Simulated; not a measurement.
## NbN: computed DOS

```
CELL_PARAMETERS angstrom
2.96700 0.00000 0.00000
-1.48350 2.56950 0.00000
0.00000 0.00000 5.53800
ATOMIC_POSITIONS crystal
Nb 0.33333 0.66667 0.25000
Nb 0.66667 0.33333 0.75000
N 0.00000 0.00000 0.00000
N 0.00000 0.00000 0.50000
```

The geometry is COD entry 1539168, unchecked; take it as a test cell.

Level of theory: DFT, PBE, all-electron LAPW, scalar-relativistic.

Sampling and basis: a Γ-centred 13×13×6 k mesh, Fermi–Dirac smearing of 0.03 eV, basis error target 0.5 meV/atom, no spin polarisation.

States per eV and cell, averaged over 0.4 eV, from -8.6 to 2.4 eV, with energies (bin centres) from the Fermi level; empty bins are left out. The partial columns, the largest 5 alone, are projections on Löwdin-orthogonalised atomic shells (those that the program's projection atoms carry: the occupied ones and, for some elements, an empty d or f shell; other empty shells have no column), summed over atoms of an element. Weights on diffuse s and p shells depend on that basis and aren't pure angular character.

```
E (eV)  total  Nb 4d  N 2p  Nb 5s  N 2s  Nb 4p
  -8.5   0.21   0.07  0.11   0.02  0.00   0.00
  -8.1   0.77   0.27  0.40   0.06  0.01   0.01
  -7.7   2.35   0.85  1.27   0.13  0.03   0.03
  -7.3   2.29   0.81  1.29   0.09  0.04   0.04
  -6.9   3.43   1.19  2.00   0.10  0.04   0.07
  -6.5   4.02   1.39  2.37   0.11  0.03   0.09
  -6.1   3.06   1.08  1.82   0.08  0.02   0.04
  -5.7   2.23   0.78  1.35   0.05  0.01   0.02
  -5.3   2.44   0.80  1.55   0.03  0.01   0.04
  -4.9   4.36   1.29  2.91   0.03  0.02   0.06
  -4.5   3.11   0.88  2.12   0.02  0.02   0.04
  -4.1   1.19   0.32  0.82   0.01  0.01   0.01
  -3.7   0.48   0.09  0.36   0.00  0.00   0.01
  -3.3   0.34   0.16  0.16   0.00  0.00   0.00
  -2.9   0.85   0.62  0.20   0.01  0.01   0.01
  -2.5   1.08   0.80  0.23   0.02  0.01   0.01
  -2.1   1.15   0.87  0.23   0.02  0.01   0.01
  -1.7   1.38   1.08  0.25   0.02  0.00   0.01
  -1.3   1.82   1.46  0.28   0.04  0.00   0.01
  -0.9   1.41   1.14  0.20   0.03  0.00   0.01
  -0.5   1.31   1.08  0.17   0.03  0.00   0.01
  -0.1   0.94   0.77  0.12   0.02  0.00   0.00
   0.3   0.53   0.46  0.05   0.01  0.00   0.00
   0.7   0.78   0.72  0.04   0.00  0.00   0.00
   1.1   1.66   1.39  0.19   0.02  0.04   0.00
   1.5   2.95   2.28  0.44   0.06  0.11   0.00
   1.9   3.87   3.12  0.46   0.05  0.16   0.00
   2.3   3.75   3.05  0.36   0.05  0.20   0.00
```

**Question.** Which of the resolved shells contributes most within 0.3 eV of the Fermi level?

**Answer.** Nb 4d, with 83 % of all states there; N 2p follows with 12 %.

**Question.** Where is the centre of the filled Nb 4d states between -14 eV and the top of the filled states?

**Answer.** -4.07 eV from the Fermi level.

The run behind this (4 atoms in its input) took 1.8 min of wall time on one thread (processor not recorded). The program was a development build.
